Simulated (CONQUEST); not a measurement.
This CONQUEST 1.3 run on BeCo needs a look.

The input Conquest_input:

```
IO.Title BeCo
IO.Coordinates coords.dat
IO.FractionalAtomicCoords F
IO.Iprint 2
IO.Iprint_init 1
General.NumberOfSpecies 2
General.PseudopotentialType hamann
General.FunctionalType 1
General.DifferentFunctional T
AtomMove.TypeOfRun static
AtomMove.FullStress T
Grid.GridCutoff 120
DM.SolutionMethod diagon
Diag.MPMesh T
Diag.GammaCentred T
Diag.MPMeshX 5
Diag.MPMeshY 5
Diag.MPMeshZ 5
Diag.kT 0.00367493
minE.SCTolerance 1e-6
SC.MaxIters 50
IO.AtomChargeOutput T
Spin.SpinPolarised T
Spin.FixSpin F
SC.LinearMixingFactor 0.3
SC.MaxPulay 8
General.NetCharge 4
%block ChemicalSpeciesLabel
1 58.930 Co
2 9.010 Be
%endblock
%block Co
Atom.SpinNeUp 9.5000
Atom.SpinNeDn 7.5000
%endblock
%block Be
Atom.SpinNeUp 2.0000
Atom.SpinNeDn 2.0000
%endblock
```

The input coords.dat:

```
    4.9978248222     0.0000000000     0.0000000000
    0.0000000000     4.8829086868     0.0000000000
    0.0000000000     0.0000000000     4.8939560258
2
  2.4989124111   2.4414543434   2.4469780129 1 T T T
  0.0000000000   0.0000000000   0.0000000000 2 T T T
```

Potentials or basis: PseudoDojo NC LDA, DZ, grid cutoff 120 Ha.

Launch:

```bash
$ Conquest
```

Output:

```text
Simulation cell dimensions:     4.9978 a0 x     4.8829 a0 x     4.8940 a0

      Atomic coordinates (a0)
         Atom         X         Y         Z  Species
            1    2.4989    2.4415    2.4470        1
            2    0.0000    0.0000    0.0000        2

WARNING: matrix size is a prime number      19

WARNING: prime: set block_size_c = block_size_r = 1

         Monkhorst-Pack mesh:   5 x   5 x   5 gamma-centred
        This calculation includes non-local pseudopotentials,
         with a maximum core radius of      8.12093677

    Job title: BeCo
    Job to be run: static calculation

    Ground state search:
      Support functions represented with PAO basis
      1:1 PAO to SF mapping
      Spin-polarised electrons; population difference free
      Solving for the K matrix using diagonalisation
[... 134 lines left out ...]
          Number of electrons spin down    :        12.499980401955302
          Spin polarisation (NeUP - NeDN)  :         0.000007263760487
    PulayMixSC: Pulay iteration    11 residual:              0.57853E-06
    PulayMixSC: Reached SCF tolerance of  0.57853E-06 after     11 iterations
      | Number of electrons (u/d)=        12.499988       12.499980
[... 1 line left out ...]
      |  screened ion-ion energy =      -125.788483365677990 Ha
      |  Ha correction           =         2.997021161228796 Ha
      |  XC correction           =        -4.327042379521330 Ha
      | GS Energy as E-(1/2)TS   =      -166.442097498494405 Ha
      | Free Energy as E-TS      =      -166.442431605172885 Ha
      |* Harris-Foulkes energy   =      -166.441763391815954 Ha
      |* DFT total energy        =      -166.441763391105894 Ha
      |  estimated accuracy      =        -0.000000000710060 Ha

    force: Forces on atoms (Ha/a0)
    force:  Atom   X              Y              Z
    force:     1  -0.0000000000  -0.0000000000   0.0000000000
    force:     2  -0.0000000000   0.0000000000  -0.0000000000

    force: Maximum force :        0.00000000(Ha/a0) on atom         1 in z direction
    force: Force Residual:        0.00000000 Ha/a0
    force: Total stress:        173.90491982     0.00000000     0.00000000 GPa
                             0.00000000   197.07454858     0.00000000
                             0.00000000     0.00000000   191.52367004
    force: Average pressure:   -187.50104614 GPa

    force: Finished force
    get_E_and_F: Change in energy during last step of electronic optimisation: -0.54515E-07

    BIBLIOGRAPHY: Please consider citing the following references in the conquest.bib file

    CONQUEST:         Bowler2002pt, Miyazaki2004, Nakata2020
    Basis:            Bowler2019
    DM:               Bowler:2006xr
    Pseudopotentials: Hamann2013, Bowler2019
    XC functional:    Perdew1992

    Warnings written to file Conquest_warnings; please check
```

**Question.** What happened, and what is wrong with the input?

**Answer.** The calculation finished and met its thresholds. The input holds a flaw that was put in on purpose: wrong net charge (General.NetCharge = 4). The program doesn't stop on it, so the numbers can't be trusted though the run ends normally.

Timing: the LDA-PZ single point behind this needed 66 s (wall time) on one thread of Intel Xeon Platinum 8259CL (Skylake/Cascade Lake). The host was shared, so the time is rough.
